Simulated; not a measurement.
**Varying the input for HfSeS**

The reference input for the program (plane-wave DFT with PAW):

```yaml
crystal:
  lattice:
    - [3.7020407655, 0.0, 0.0]
    - [-1.8510203827, 3.2060613488, 0.0]
    - [0.0, 0.0, 6.2831612907]
  atoms:
    - { symbol: Hf, position: [0.66666667, 0.33333333, 0.98812109] }
    - { symbol: Se, position: [0.0, 0.0, 0.24248426] }
    - { symbol: S, position: [0.33333333, 0.66666667, 0.76939465] }
basis:
  ecutwfc: 420
kpoints:
  mp_grid: { grid: [6, 6, 4] }
hamiltonian:
  xc: pbe
scf:
  occupations: { method: gaussian, width: 0.1 }
output:
  forces: true
  stress: true
  eigenvalues: true
```

Command:

```bash
dft run input.yaml --threads 1 --pin off --max-ram 1331MiB --backend cpu --events-out ev --progress --plain --runs-dir out
```

The run converges in 7 SCF iterations on 24 irreducible k-points: pressure 1.89 GPa, largest force 0.298 eV/Å, gap on the sampled k-points 0.77 eV.

Settings here are deliberately varied, not converged. Each trial's input is given as a difference from the reference's; energies are extrapolated to zero smearing where there is one, and pressure is positive in compression. Charged cells sit in a uniform background, and their pressures hang on that convention.

Trial 1:

```diff
 basis:
-  ecutwfc: 420
+  ecutwfc: "10 Ha"
+  ecutrho_ratio: 8
 scf:
+  max_iter: 30
+  convergence: { dr2_threshold: "1e-7 eV" }
```

What does the program give?

The run converges in 8 SCF iterations on 24 irreducible k-points: energy 185 meV per atom above the reference, pressure 1.92 GPa, largest force 0.282 eV/Å, gap on the sampled k-points 0.76 eV. It warns that the cutoff lies under the recommended one, 420 eV for these potentials; that the SCF threshold is loose for the stress.

Trial 2:

```diff
+total_charge: 1
 kpoints:
-  mp_grid: { grid: [6, 6, 4] }
+  mp_grid: { grid: [1, 1, 1] }
 scf:
+  max_iter: 66
```

What does the program give?

The run converges in 17 SCF iterations on 1 irreducible k-point: pressure 21.46 GPa (with the neutralising background of the charged cell), largest force 3.670 eV/Å, no gap.

Trial 3:

```diff
 kpoints:
-  mp_grid: { grid: [6, 6, 4] }
+  mp_grid: { grid: [3, 3, 1] }
 hamiltonian:
+  dispersion: d3bjatm
 scf:
+  convergence: { dr2_threshold: "1e-11 eV" }
```

What does the program give?

The run converges in 11 SCF iterations on 3 irreducible k-points: pressure 0.07 GPa, largest force 0.158 eV/Å, gap on the sampled k-points 1.00 eV.

Trial 4:

```diff
 basis:
-  ecutwfc: 420
+  ecutwfc: "45 Ry"
 kpoints:
-  mp_grid: { grid: [6, 6, 4] }
+  mp_grid: { grid: [3, 3, 1], shift: [0.25, 0.25, 0.25] }
```

What happens?

The run converges in 7 SCF iterations on 9 irreducible k-points: energy 34.7 meV per atom below the reference, pressure 1.42 GPa, largest force 0.379 eV/Å, gap on the sampled k-points 1.78 eV. It warns that the mesh lowers the symmetry.

Trial 5 (one atom moved):

```diff
 crystal:
   atoms:
-    - { symbol: Hf, position: [0.66666667, 0.33333333, 0.98812109] }
+    - { symbol: Hf, position: [0.6801727308, 0.3333333333, 0.98812109] }
+total_charge: -40
 kpoints:
-  mp_grid: { grid: [6, 6, 4] }
+  mp_grid: { grid: [1, 5, 2] }
 scf:
+  max_iter: 69
```

How does this run end?

The run converges in 15 SCF iterations on 6 irreducible k-points: pressure 271 GPa (with the neutralising background of the charged cell), largest force 5.200 eV/Å, no gap.

Trial 6:

```diff
 kpoints:
-  mp_grid: { grid: [6, 6, 4] }
+  mp_grid: { grid: [3, 3, 1] }
 scf:
+  mixing: { beta: 0.035, preconditioner: kerker }
+  max_iter: 64
```

What happens?

The run converges in 10 SCF iterations on 3 irreducible k-points: energy 48.2 meV per atom above the reference, pressure 2.11 GPa, largest force 0.143 eV/Å, gap on the sampled k-points 1.00 eV.

Wall-clock times with 3 atoms in the input: PBE+D3(BJ)+ATM single point, 6 s; PBE single point (6 runs), 5.3 to 32 s each. They ran on one thread (processor not recorded). This isn't a like-for-like benchmark. The program was a development build.
